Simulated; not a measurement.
Input and command of a calculation (plane waves; scalar-relativistic PAW potentials unless the input names others):

```yaml
crystal:
  lattice:
    - [3.7370111789, 0.0, 0.0]
    - [-1.8685055895, 3.2363466152, 0.0]
    - [0.0, 0.0, 7.4415832101]
  atoms:
    - { symbol: Ti, position: [0.0, 0.0, 0.0], spin: 1.67 }
    - { symbol: Br, position: [0.3333333333, 0.6666666667, 0.2145219572] }
    - { symbol: Br, position: [0.6666666667, 0.3333333333, 0.7854780428] }
basis:
  ecutwfc: 420
kpoints:
  mp_grid: { grid: [12, 12, 6] }
hamiltonian:
  xc: pbe
scf:
  max_iter: 60
output:
  forces: true
  eigenvalues: true
  stress: true
magnetization:
  spin_polarized: true
relax:
  adjacent_minimum: "off"
  f_tol: 0.01
  max_steps: 80
  cell: { stress_tol: 0.05 }
```

```bash
dft run input.yaml --threads 1 --pin off --max-ram 2560MiB --backend cpu --events-out ev --progress --plain --runs-dir out
```

**Question.** What will the program do with this input?

**Answer.** The program refuses it, because of no occupation method (scf.occupations: {"method": "gaussian", "width": 0.1} → not typed). With the sound run's settings it is accepted.

Abridged log:
```
Error: YAML parse error: `scf.occupations.method` is required: fixed only where the cell keeps a band gap throughout the run, explicit beside scf.occupations.values (under evaluate: without them), else a smearing such as fermi_dirac (scf.occupations.width is optional; its entry in the input reference gives the default)
```